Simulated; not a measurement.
Elastic constants of SnS at 8 GPa (stress–strain coefficients): input and output

Theory: DFT PBEsol, scalar-relativistic, plane waves, PAW.

Launched with:
```bash
dft run input.yaml --threads 1 --pin off --max-ram 3072MiB --backend cpu --events-out ev --progress --plain --runs-dir out
```

Input (bare energies are in eV):
```yaml
crystal:
  lattice:
    - [0.0, 2.770639135, 2.770639135]
    - [2.770639135, 0.0, 2.770639135]
    - [2.770639135, 2.770639135, 0.0]
  atoms:
    - { symbol: Sn, position: [0.5, 0.5, 0.5] }
    - { symbol: S, position: [0.0, 0.0, 0.0] }
basis:
  ecutwfc: 420
kpoints:
  mp_grid: { grid: [8, 8, 8] }
hamiltonian:
  xc: pbesol
scf:
  occupations: { method: fixed }
output:
  forces: true
  stress: true
  eigenvalues: true
elastic:
  mode: relaxed_ion
  stencil: two_point
```

From the output:
```
--- Elastic constants: 2 strain directions × 2 members + reference (group order 48) ---
  dense FFT box of the reference and of every strained cell: 27×27×27
  strains applied: 11, 23; error gains: componentwise 1.00 (the most a stress slope's error grows in a printed constant), spectral 1.73 (1 for all six strains in a standard setting)
  C = ∂σ_k/∂η_j (tension-positive GPa; Voigt order 11 22 33 23 13 12):
       235.564     20.514     20.514      0.000      0.000      0.000
        20.514    235.564     20.514      0.000      0.000     -0.000
        20.514     20.514    235.564      0.000     -0.000     -0.000
         0.000     -0.000     -0.000     15.671      0.000     -0.000
        -0.000      0.000     -0.000     -0.000     15.671     -0.000
         0.000     -0.000      0.000      0.000      0.000     15.671
  reference stress σ⁰ (GPa):     -8.000     -8.000     -8.000      0.000      0.000      0.000
  C* (energy form; C + prestress term) asymmetry max|C*_kj − C*_jk| = 1.066e-14 GPa — a small one proves nothing (zero by symmetry where the batch's group is 432, −43m or m−3m); a large one is finite-difference/SCF noise where every solve ...
  moduli (Voigt/Reuss/Hill, GPa): K = 92.20/92.20/92.20   G = 52.41/23.81/38.11   E = 100.48   ν = 0.318
  mechanically stable: yes (min eigenvalue of sym C = 15.67 GPa)
  strain η (Voigt 11):  stress-route row diagonal C_11 = 235.56 GPa, energy-path curvature d²(F+E_count+ΔE)/dδ²/Ω₀ = 235.60 GPa
         δ    σ_11 (GPa) F (eV) n_scf n_hpsi n_pw
    -2.000e-3      -8.4756       -6835.4546279       7   14892    869   relax 0 steps, max|allowed force component| 3.25e-30 eV/Å
     2.000e-3      -7.5334       -6835.4631210       5   12635    869   relax 0 steps, max|allowed force component| 4.71e-29 eV/Å
  strain η (Voigt 23):  stress-route row diagonal C_44 = 15.67 GPa, energy-path curvature d²(F+E_count+ΔE)/dδ²/Ω₀ = 19.68 GPa
         δ    σ_23 (GPa) F (eV) n_scf n_hpsi n_pw
    -2.000e-3      -0.0313       -6835.4589873       7   23709    869   relax 0 steps, max|allowed force component| 1.34e-29 eV/Å
     2.000e-3       0.0313       -6835.4589873       6   21260    869   relax 0 steps, max|allowed force component| 7.69e-29 eV/Å
```

The run took 14 s on 1 thread of Arm Neoverse V2, on a shared host, peak memory 0.35 GiB.

Spin–orbit coupling is left out, which matters for heavy elements. Other phases may be more stable at this pressure. The bands were filled as in an insulator; under compression the gap may have closed between mesh points.

This rock-salt form isn't the usual stable structure of the compound at low pressure.